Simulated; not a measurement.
# A plane-wave run on Sc2SO2

The input, for the program (plane waves, PAW):

```yaml
crystal:
  lattice:
    - [1.75209, 3.034706, 0.0]
    - [-1.75209, 3.034706, 0.0]
    - [0.0, 0.0, 12.464153]
  atoms:
    - { symbol: O, position: [0.3333, 0.3334, 0.0661] }
    - { symbol: O, position: [0.6666, 0.6667, 0.5661] }
    - { symbol: O, position: [0.3333, 0.3334, 0.4339] }
    - { symbol: O, position: [0.6667, 0.6667, 0.9339] }
    - { symbol: S, position: [0.0, 0.0, 0.25] }
    - { symbol: S, position: [0.0, 0.0, 0.75] }
    - { symbol: Sc, position: [0.3333, 0.3334, 0.89298] }
    - { symbol: Sc, position: [0.6666, 0.6667, 0.39298] }
    - { symbol: Sc, position: [0.3333, 0.3334, 0.60702] }
    - { symbol: Sc, position: [0.6667, 0.6667, 0.10702] }
  symmetry: { tolerance: 0.0003 }
kpoints:
  mp_grid: { grid: [8, 8, 2], shift: [0, 0, 0] }
  band_path:
    path:
      - [0.0, 0.0, 0.0]
      - [0.49999976, -2.4e-07, 0.0]
      - [0.66666643, 0.33333309, 0.0]
      - [0.0, 0.0, 0.0]
      - [0.0, 0.0, 0.5]
      - [0.49999976, -2.4e-07, 0.5]
      - [0.66666643, 0.33333309, 0.5]
      - [0.0, 0.0, 0.5]
      - [0.49999976, -2.4e-07, 0.5]
      - [0.49999976, -2.4e-07, 0.0]
      - [0.66666643, 0.33333309, 0.5]
    npoints: 6
magnetization:
  spin_polarized: false
scf:
  occupations: { method: fermi_dirac }
  lower_state_search: "off"
  max_iter: 200
hamiltonian:
  pseudopotentials: { kind: paw }
  xc: pbe
basis:
  ecutwfc: 420
  fft_grid_basis: typed
output:
  forces: true
  stress: true
  eigenvalues: true
  bader: true
  populations: true
  elf: true
  write_potential: true
  volumetric_format: npy
  dos:
    e_range: [-12, 8]
    de: 0.05
    projected: { site_lists: { O: [O], S: [S], Sc: [Sc] } }
checkpoint:
  read: saved_state
```

The run starts from an earlier solution of this cell. 

Excerpt of what it printed:

```
SCF iter   1: F=—  Δρ=5.09e-4  dr2=4.56e-4
SCF iter   2: F=—  Δρ=2.42e-4  dr2=7.99e-5
SCF iter   3: F=—  Δρ=1.05e-4  dr2=2.16e-5
SCF iter   4: F=—  Δρ=3.95e-5  dr2=3.09e-6
SCF iter   5: F=—  Δρ=1.47e-5  dr2=2.16e-7
SCF iter   6: F=-12637.5007 eV  Δρ=3.08e-6  dr2=1.21e-8
Free energy (F): -12637.5007 eV
Harris-Foulkes:  -12637.5007 eV  (|F-HF|=9.08e-9)
Internal energy: -12637.5007 eV  (E = F + TS)
E sigma→0 (E₀):  -12637.5007 eV
Entropy (-TS):    0.0000 eV (-0.001 meV/atom)
Fermi energy:    11.2892 eV
--- Per-component energies (eV) ---
  E_band       = -529.3852
  E_kinetic    = 1979.3705
  E_local      = -4855.8268  (includes V_loc(G=0)·N_el)
  E_nonlocal   = 564.2714
  E_hartree    = 1739.0283
  E_xc         = -919.7591
  E_vxc        = -1085.6601  (∫ρ·V_xc dr)
  E_paw        = -5650.4992  (= ΣΔE_a)
  E_vpaw       = -609.6066  (= ΣTr[D̂ρ^β])
  E_aug_tail   = 0.0101  (compensation charges beyond the density's cutoff)
  E_ewald      = -5494.0958
  E_smearing   =  0.0000  (= −TS)
--- Forces (eV/Å), atoms counted from 1 ---
  atom   1  O      0.0000     0.0000    -0.0634
  atom   2  O      0.0000     0.0000    -0.0634
  atom   3  O      0.0000     0.0000     0.0634
  atom   4  O      0.0000     0.0000     0.0634
  atom   5  S      0.0000     0.0000     0.0000
  atom   6  S      0.0000     0.0000     0.0000
  atom   7  Sc     0.0000     0.0000    -0.1341
  atom   8  Sc     0.0000     0.0000    -0.1341
  atom   9  Sc     0.0000     0.0000     0.1341
  atom  10  Sc     0.0000     0.0000     0.1341
--- Stress (GPa, compression-positive) ---
        5.1845       0.0000       0.0000
        0.0000       5.1845       0.0000
        0.0000       0.0000       4.8505
  P = ⅓ Tr σ = 5.0732 GPa (50.732 kbar)
--- Löwdin populations: 10 sites ---
  site symbol       q [e]
     0      O      6.6910
     1      O      6.6910
     2      O      6.6910
     3      O      6.6910
     4      S      6.5245
     5      S      6.5245
     6     Sc      9.9803
     7     Sc      9.9803
     8     Sc      9.9803
     9     Sc      9.9803
  spilling = 0.0033 (of n_electrons = 80.0000)
--- Bader charges: 10 sites ---
  site symbol  charge [e]  shift [e]
     0      O     -1.3119     0.0007
     1      O     -1.3119     0.0007
     2      O     -1.3119     0.0007
     3      O     -1.3119     0.0007
     4      S     -1.2637     0.0001
     5      S     -1.2637     0.0001
     6     Sc      1.9437     0.0007
     7     Sc      1.9437     0.0007
     8     Sc      1.9437     0.0007
     9     Sc      1.9437     0.0007
```

Origin: a database entry at a rescaled volume.

Time and hardware: the run behind this (10 atoms in its input) took 93 s of wall time on one thread (processor not recorded). The program was a development build.
